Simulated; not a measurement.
Nb2C, one structure, two calculations

Cell: a Materials Project structure (computed, not necessarily an observed phase), taken as it stands.

```cif
data_Nb2C
_symmetry_space_group_name_H-M 'Pnma'
_symmetry_Int_Tables_number 62
_cell_length_a 11.0356
_cell_length_b 3.1063
_cell_length_c 4.9923
_cell_angle_alpha 90.000
_cell_angle_beta 90.000
_cell_angle_gamma 90.000
loop_
_atom_site_label
_atom_site_type_symbol
_atom_site_symmetry_multiplicity
_atom_site_Wyckoff_symbol
_atom_site_fract_x
_atom_site_fract_y
_atom_site_fract_z
Nb1 Nb 4 c 0.2970 0.7500 0.7335
Nb3 Nb 4 c 0.5463 0.2500 0.7536
C C 4 c 0.3755 0.2500 0.9896
```

One atom of each set is listed.

First run. Level of theory: DFT, PBE, plane waves and PAW, scalar-relativistic, 420 eV cutoff, Γ-centred 3×11×7 k-points, Fermi–Dirac smearing 0.05 eV.

```
site  V_zz (10²¹ V/m²)     η
 Nb1             -7.15  0.36
 Nb3             -2.93  0.28
   C             -0.36  0.95
```

Second run. The same atoms and settings, except that the functional is r2SCAN and the cutoff is 500 eV.

Task: Given the first result, estimate the second.

Result: 

```csv
site,V_zz,η,change of V_zz
Nb1,-7.24,0.37,-0.09
Nb3,-2.89,0.21,+0.04
C,-0.40,0.79,-0.04
```

The largest change of V_zz is on Nb1, from -7.15 to -7.24. In per cent, |V_zz| changes by -2 to +1 on Nb (all sites that start above 2). Where |V_zz| stays above 0.1, η moves most on C, from 0.95 to 0.79.

With no gap above 0.1 eV, as in a metal, the gradients can converge slowly in k. Without spin–orbit coupling (the program notes it for Nb) the gradients can shift by some per cent, and by up to a factor of two, as the program warns.
For the first run: The largest force is 0.3 eV/Å, so the atoms aren't at the calculated equilibrium and relaxing them would move these values.

Of two timed runs behind this (inputs of 12 atoms), the shorter took 49 s of wall time and the longer 85 s, on one thread of Intel Xeon Platinum 8488C (Sapphire Rapids). Launch command: `dft run input.yaml --threads 1 --pin off --max-ram 2560MiB --backend cpu --events-out ev --progress --plain --runs-dir out`. The hosts were shared, and the program was a development build.
